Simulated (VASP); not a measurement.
# K4ZnAs2 (R-3m) in VASP: further runs

The runs below take K4ZnAs2 through single point, with PBE.

Everything below comes from runs of VASP 6.6.1. Logs are shortened: lines on timing, memory, paths and dates and some standing lists are left out, and cuts for length are marked.

## 1. Starting point

Symmetry: R-3m, No. 166, trigonal system. Conventional cell: a = 5.788 Å, b = 5.788 Å, c = 27.138 Å, α = 90.00°, β = 90.00°, γ = 120.00°. Around K (site symmetry 3m) lie 3 As at 3.47 Å and 3 Zn at 3.62 Å and 3 K at 3.89 Å. Around K (site symmetry 3m) lie 4 As at 3.34 to 3.51 Å. Around Zn (site symmetry -3m) lie 2 As at 2.32 Å. As (site symmetry 3m) has 1 Zn at 2.32 Å as nearest neighbours.

The cell comes from a database or a generator and needn't be the stable form of this composition.

## 2. Single point, PBE

Input file INCAR:

```
PREC = Accurate ; ENCUT = 520
EDIFF = 1E-6 ; ISMEAR = 0
SIGMA = 0.02 ; LREAL = F
LASPH = T ; NELM = 100
ALGO = Fast ; ISIF = 2
LWAVE = F ; LCHARG = T
GGA = PE ; LELF = T
LVHAR = T ; NBANDS = 38
```

Input file KPOINTS:

```
Automatic mesh
0
Gamma
  6 6 6
```

Input file POSCAR:

```
K4ZnAs2
1.0
    2.8941786012      1.6709547962      9.0459641555
   -2.8941786012      1.6709547962      9.0459641555
    0.0000000000     -3.3419095873      9.0459641565
K Zn As
4 1 2
Direct
    0.3846038454      0.3846038454      0.3846038454
    0.2086679177      0.2086679177      0.2086679177
    0.7913320823      0.7913320823      0.7913320823
    0.6153961546      0.6153961546      0.6153961546
    0.0000000000      0.0000000000      0.0000000000
    0.0854881994      0.0854881994      0.0854881994
    0.9145118006      0.9145118006      0.9145118006
```

Potentials or basis: VASP PAW PBE potentials, release 64 (K_sv, Zn, As).

Launch:

```sh
> cat potpaw_PBE.64/K_sv/POTCAR potpaw_PBE.64/Zn/POTCAR potpaw_PBE.64/As/POTCAR > POTCAR
> mpirun -np 1 vasp_std > vasp.out
```

OUTCAR:

```text
PREC = Accurate
   ENCUT = 520
   EDIFF = 1E-6
   ISMEAR = 0
   LREAL = F
   LASPH = T
   NELM = 100
   ISIF = 2
   GGA = PE

 ion  position               nearest neighbor table
   1  0.385  0.385  0.385-
   2  0.209  0.209  0.209-   6 3.34
   3  0.791  0.791  0.791-   7 3.34
   4  0.615  0.615  0.615-
   5  0.000  0.000  0.000-   6 2.32   7 2.32
   6  0.085  0.085  0.085-   5 2.32   2 3.34
   7  0.915  0.915  0.915-   5 2.32   3 3.34

  LATTYP: Found a trigonal (rhomboedric) cell.
 ALAT       =     9.6435381064
 COS(alpha) =     0.8198609575

  Lattice vectors:

 A1 = (   2.8941786012,   1.6709547962,   9.0459641555)
 A2 = (  -2.8941786012,   1.6709547962,   9.0459641555)
 A3 = (   0.0000000000,  -3.3419095873,   9.0459641565)

Analysis of symmetry for initial positions (statically):
=====================================================================
 Subroutine PRICEL returns:
 Original cell was already a primitive cell.

 Routine SETGRP: Setting up the symmetry group for a
 trigonal (rhombohedral) supercell.

 Subroutine GETGRP returns: Found 12 space group operations
 (whereof 12 operations were pure point group operations)
 out of a pool of 12 trial point group operations.

The static configuration has the point symmetry D_3d.

Analysis of symmetry for dynamics (positions and initial velocities):
=====================================================================
 Subroutine PRICEL returns:
 Original cell was already a primitive cell.

 Routine SETGRP: Setting up the symmetry group for a
 trigonal (rhombohedral) supercell.

 Subroutine GETGRP returns: Found 12 space group operations
 (whereof 12 operations were pure point group operations)
 out of a pool of 12 trial point group operations.

The dynamic configuration has the point symmetry D_3d.

 Subroutine INISYM returns: Found 12 space group operations
 (whereof 12 operations are pure point group operations),
 and found     1 'primitive' translations

----------------------------------------------------------------------------------------

                                     Primitive cell

  volume of cell :     262.4800

  direct lattice vectors                    reciprocal lattice vectors
     2.894178601  1.670954796  9.045964156     0.172760589  0.099743373  0.036848845
    -2.894178601  1.670954796  9.045964156    -0.172760589  0.099743373  0.036848845
     0.000000000 -3.341909587  9.045964157     0.000000000 -0.199486745  0.036848845

  length of vectors
     9.643538106  9.643538106  9.643538106     0.202861526  0.202861526  0.202861526

  position of ions in fractional coordinates (direct lattice)
     0.384603845  0.384603845  0.384603845
     0.208667918  0.208667918  0.208667918
     0.791332082  0.791332082  0.791332082
     0.615396155  0.615396155  0.615396155
     0.000000000  0.000000000  0.000000000
     0.085488199  0.085488199  0.085488199
     0.914511801  0.914511801  0.914511801

  ion indices of the primitive-cell ions
   primitive index   ion index
                 1           1
                 2           2
                 3           3
                 4           4
                 5           5
                 6           6
                 7           7

----------------------------------------------------------------------------------------

 KPOINTS: Automatic mesh

Automatic generation of k-mesh.
 Grid dimensions read from file:
 generate k-points for:    6    6    6

 Generating k-lattice:

  Cartesian coordinates                     Fractional coordinates (reciprocal lattice)
     0.028793432  0.016623895  0.006141474     0.166666667 -0.000000000 -0.000000000
    -0.028793432  0.016623895  0.006141474    -0.000000000  0.166666667 -0.000000000
     0.000000000 -0.033247791  0.006141474     0.000000000  0.000000000  0.166666667

  Length of vectors
     0.033810254  0.033810254  0.033810254

  Shift w.r.t. Gamma in fractional coordinates (k-lattice)
     0.000000000  0.000000000  0.000000000

 Subroutine IBZKPT returns following result:
 ===========================================

 Found     32 irreducible k-points:

 Following reciprocal coordinates:
            Coordinates               Weight
  0.000000  0.000000  0.000000      1.000000
  0.166667  0.000000  0.000000      6.000000
  0.333333  0.000000  0.000000      6.000000
  0.500000  0.000000  0.000000      3.000000
  0.166667  0.166667 -0.000000      6.000000
  0.333333  0.166667  0.000000     12.000000
[... 16 lines left out ...]
  0.500000  0.500000  0.166667      6.000000
 -0.333333  0.500000  0.166667     12.000000
 [... further k-points ...]
   k-points           NKPTS =     32   k-points in BZ     NKDIM =     32   number of bands    NBANDS=     38
   number of dos      NEDOS =    301   number of ions     NIONS =      7
   total plane-waves  NPLWV = 373248
   dimension x,y,z NGX =    72 NGY =   72 NGZ =   72
   dimension x,y,z NGXF=   144 NGYF=  144 NGZF=  144
   ions per type =               4   1   2
   NGX,Y,Z   is equivalent  to a cutoff of  12.41, 12.41, 12.41 a.u.
   NGXF,Y,Z  is equivalent  to a cutoff of  24.82, 24.82, 24.82 a.u.
 SYSTEM =  unknown system
   PREC   = accura    normal or accurate (medium, high low for compatibility)
   ISTART =      0    job   : 0-new  1-cont  2-samecut
   ICHARG =      2    charge: 1-file 2-atom 10-const
   ISPIN  =      1    spin polarized calculation?
   LNONCOLLINEAR =      F non collinear calculations
   LSORBIT =      F    spin-orbit coupling
   LASPH  =      T    aspherical Exc in radial PAW
   ENCUT  =  520.0 eV  38.22 Ry    6.18 a.u.  17.93 17.93 17.93*2*pi/ulx,y,z
   NELM   =    100;   NELMIN=  2; NELMDL= -5     # of ELM steps
   EDIFF  = 0.1E-05   stopping-criterion for ELM
   LREAL  =      F    real-space projection
   EDIFFG = 0.1E-04   stopping-criterion for IOM
   NSW    =      0    number of steps for IOM
   IBRION =     -1    ionic relax: 0-MD 1-quasi-New 2-CG
   NFREE  =      0    steps in history (QN), initial steepest desc. (CG)
   ISIF   =      2    stress and relaxation
   ISYM   =      2    0-nonsym 1-usesym 2-fastsym
   POTIM  = 0.5000    time-step for ionic-motion
   TEBEG  =    0.0;   TEEND  =   0.0 temperature during run
   PSTRESS=    0.0 pullay stress
   NELECT =      58.0000    total number of electrons
   NUPDOWN=      -1.0000    fix difference up-down
   EMIN   =  10.00;   EMAX   =-10.00  energy-range for DOS
   EFERMI =   0.00;   METHOD = LEGACY
   ISMEAR =     0;   SIGMA  =   0.02  broadening in eV -4-tet -1-fermi 0-gaus
   EFERMI_NEDOS =   21; number of points for ismear=-14 and -15
   IALGO  =     68    algorithm
   IMIX   =      4    mixing-type and parameters
     AMIX     =   0.40;   BMIX     =  1.00
     AMIX_MAG =   1.60;   BMIX_MAG =  1.00
  volume/ion in A,a.u.               =      37.50       253.04
  Fermi-wavevector in a.u.,A,eV,Ry     =   0.989735  1.870327 13.327923  0.979575
  Thomas-Fermi vector in A             =   2.121355
   LORBIT       =      0    0 simple, 1 ext, 2 COOP (PROOUT), +10 PAW based schemes
   GGA     = PE    functional components
   LHFCALC =     F    Hartree Fock is set to
   AEXX    =    0.0000 exact exchange contribution
   IVDW    =     0    specifies the selected vdW correction
   LEPSILON=     F    determine dielectric tensor
   LRPA    =     F    only Hartree local field effects (RPA)
 non-spin polarized calculation
 RMM-DIIS sequential band-by-band and
 Gauss-broadening in eV      SIGMA  =   0.02
  energy-cutoff  :      520.00
  volume of cell :      262.48
 maximum number of plane-waves:      7086
   NGX = 35   NGY = 35   NGZ = 35

 number of electron      58.0000006 magnetization

 Free energy of the ion-electron system (eV)
  ---------------------------------------------------
  ext. energy  EPLUGINS =         0.00000000
  ---------------------------------------------------
  free energy    TOTEN  =       -17.88419798 eV

  energy without entropy =      -17.88419798  energy(sigma->0) =      -17.88419798

 E-fermi :   0.4241     XC(G=0):  -7.2354

 val. band max:        0.2382593388   @ k =   0.5000   0.5000   0.0000
 cond. band min:       0.9540740403   @ k =   0.0000   0.0000   0.0000
 fundamental gap:      0.7158147015
 Fermi energy:         0.4241000827

 k-point     1 :       0.0000    0.0000    0.0000
  band No.  band energies     occupation
      1     -30.3334      2.00000
      2     -30.3273      2.00000
      3     -30.2420      2.00000
      4     -30.2279      2.00000
      5     -13.9338      2.00000
      6     -13.9020      2.00000
[... 30 lines left out ...]
     37       4.5429      0.00000
     38       5.3226      0.00000

 k-point     2 :       0.1667    0.0000    0.0000
  band No.  band energies     occupation
      1     -30.3326      2.00000
      2     -30.3273      2.00000
      3     -30.2414      2.00000
      4     -30.2289      2.00000
      5     -13.9352      2.00000
      6     -13.9104      2.00000
[... 30 lines left out ...]
     37       4.5722      0.00000
     38       5.0804      0.00000

 k-point     3 :       0.3333    0.0000    0.0000
  band No.  band energies     occupation
      1     -30.3310      2.00000
      2     -30.3276      2.00000
      3     -30.2398      2.00000
      4     -30.2316      2.00000
      5     -13.9421      2.00000
      6     -13.9234      2.00000
[... 30 lines left out ...]
     37       4.8478      0.00000
     38       5.1676      0.00000

 k-point     4 :       0.5000    0.0000    0.0000
  band No.  band energies     occupation
      1     -30.3299      2.00000
      2     -30.3280      2.00000
      3     -30.2384      2.00000
      4     -30.2336      2.00000
      5     -13.9489      2.00000
      6     -13.9265      2.00000
[... 30 lines left out ...]
     37       4.9348      0.00000
     38       5.5930      0.00000
[... 703 lines left out ...]
      4     -30.2336      2.00000
      5     -13.9420      2.00000
      6     -13.9269      2.00000
[... 30 lines left out ...]
     37       5.0215      0.00000
     38       5.1352      0.00000

 k-point    23 :       0.5000    0.5000    0.1667
  band No.  band energies     occupation
      1     -30.3310      2.00000
      2     -30.3276      2.00000
      3     -30.2399      2.00000
      4     -30.2316      2.00000
      5     -13.9391      2.00000
      6     -13.9160      2.00000
[... 30 lines left out ...]
     37       5.1158      0.00000
     38       5.1274      0.00000

 k-point    24 :      -0.3333    0.5000    0.1667
  band No.  band energies     occupation
      1     -30.3299      2.00000
      2     -30.3280      2.00000
      3     -30.2384      2.00000
      4     -30.2336      2.00000
      5     -13.9342      2.00000
      6     -13.9264      2.00000
[... 30 lines left out ...]
     37       5.0034      0.00000
     38       5.4991      0.00000

 [... further k-points ...]
[... 5 lines left out ...]
  --------------------------------------------------------------------------------------
  -------------------------------------------------------------------------------------
  Total        0.0446259      0.0446259      0.1851324      0.0000000      0.0000000      0.0000000
  in kB        0.2723966      0.2723966      1.1300478      0.0000000      0.0000000      0.0000000
  external PRESSURE =       0.5582804 kB  Pullay stress =       0.0000000 kB

 VOLUME and BASIS-vectors are now :
 -----------------------------------------------------------------------------
  energy-cutoff  :      520.00
  volume of cell :      262.48
      direct lattice vectors                 reciprocal lattice vectors
     2.894178601  1.670954796  9.045964156     0.172760589  0.099743373  0.036848845
    -2.894178601  1.670954796  9.045964156    -0.172760589  0.099743373  0.036848845
     0.000000000 -3.341909587  9.045964157     0.000000000 -0.199486745  0.036848845

 POSITION                                       TOTAL-FORCE (eV/Angst)
 -----------------------------------------------------------------------------------
      0.00000      0.00000     10.43734        -0.000000      0.000000      0.005553
      0.00000      0.00000      5.66281        -0.000000      0.000000      0.004161
      0.00000      0.00000     21.47508        -0.000000     -0.000000     -0.004161
      0.00000      0.00000     16.70055        -0.000000     -0.000000     -0.005553
      0.00000      0.00000      0.00000         0.000000      0.000000     -0.000000
      0.00000      0.00000      2.31997        -0.000000      0.000000      0.030200
      0.00000      0.00000     24.81792        -0.000000     -0.000000     -0.030200
 -----------------------------------------------------------------------------------
    total drift:                               -0.000000     -0.000000     -0.000000

  FREE ENERGIE OF THE ION-ELECTRON SYSTEM (eV)
  ---------------------------------------------------
  free  energy   TOTEN  =       -17.8841979771 eV

  energy  without entropy=      -17.8841979771  energy(sigma->0) =      -17.88419798
```

Wall time 23 min (1 thread of AMD EPYC 9R45 (Zen 5), shared host); peak memory 0.89 GiB.

Results:

| Quantity | Value |
| --- | --- |
| Free energy | -17.8842 eV |
| Pressure | 0.1 GPa |
| Largest force | 0.030 eV/Å |
| Band gap on the k mesh | 0.72 eV, indirect (least direct gap 0.78 eV) |

Forces in eV/Å, atoms in the order of the input:
```
K    0.000  0.000  0.006
K    0.000  0.000  0.004
K    0.000  0.000 -0.004
K    0.000  0.000 -0.006
Zn   0.000  0.000  0.000
As   0.000  0.000  0.030
As   0.000  0.000 -0.030
```

## 3. Single point, PBE

This run uses another cell than the first one, of 36.50 Å³/atom, 0.973 times its volume.

Input file INCAR:

```
SYSTEM = K4ZnAs2
  PREC = Accurate
  ENCUT = 520
  EDIFF = 1E-6
  ISMEAR = 0
  SIGMA = 0.1
  LREAL = .FALSE.
  LASPH = .TRUE.
  NELM = 100
  ALGO = Fast
  ISIF = 2
  LWAVE = .FALSE.
  LCHARG = .TRUE.
  GGA = PE
  LELF = .TRUE.
  LVHAR = .TRUE.
  NBANDS = 38
```

Input file KPOINTS:

```
regular mesh
0
G
  6 6 6
  0 0 0
```

Input file POSCAR:

```
K4ZnAs2
1.0
    2.8741519500      1.6593923600      8.9276628500
   -2.8741519500      1.6593923600      8.9276628500
    0.0000000000     -3.3187847100      8.9276628500
K Zn As
4 1 2
Direct
    0.3845852000      0.3845852000      0.3845852000
    0.2087902900      0.2087902900      0.2087902900
    0.7912097000      0.7912097000      0.7912097000
    0.6154148000      0.6154148000      0.6154148000
    0.0000000000      0.0000000000      0.0000000000
    0.0854525700      0.0854525700      0.0854525700
    0.9145474400      0.9145474400      0.9145474400
```

Potentials or basis: VASP PAW PBE potentials, release 64 (K_sv, Zn, As).

Launch:

```sh
> cat potpaw_PBE.64/K_sv/POTCAR potpaw_PBE.64/Zn/POTCAR potpaw_PBE.64/As/POTCAR > POTCAR
> mpirun -np 1 vasp_std > vasp.out
```

Wall time 25 min (1 thread of Intel Xeon Platinum 8488C (Sapphire Rapids), shared host); peak memory 0.92 GiB.

The run converged. Its results:

```yaml
Free_energy: -17.8646 eV
Pressure: 0.7 GPa
Largest_force: 0.284 eV/Å
Band_gap_on_the_k_mesh: 0.77 eV, indirect (least direct gap 0.84 eV)
```

Forces in eV/Å, atoms in the order of the input:
```
K    0.000  0.000 -0.006
K    0.000  0.000  0.007
K    0.000  0.000 -0.007
K    0.000  0.000  0.006
Zn   0.000  0.000  0.000
As   0.000  0.000  0.284
As   0.000  0.000 -0.284
```

Stress tensor (GPa, compression positive):
```
0.36 0.00 0.00
0.00 0.36 0.00
0.00 0.00 1.26
```

Levels at points of the mesh, in eV from the valence-band top:
```
           k point  band 25  band 26  band 27  band 28  band 29  band 30  band 31  band 32  band 33  band 34
(0.00, 0.00, 0.00)    -0.91    -0.68    -0.68    -0.07    -0.07     0.77     3.08     3.08     3.11     3.39
(0.50, 0.00, 0.00)    -1.47    -0.87    -0.59    -0.58    -0.04     1.73     2.32     3.05     3.21     3.40
(0.50, 0.50, 0.00)    -1.49    -0.92    -0.71    -0.59     0.00     2.14     2.23     2.78     3.30     3.56
(0.50, 0.50, 0.50)    -1.34    -0.64    -0.64    -0.11    -0.11     1.81     2.11     3.09     3.09     3.87
```

A k mesh can miss the band edges. PBE gaps usually lie below the measured ones, often by a third to a half.
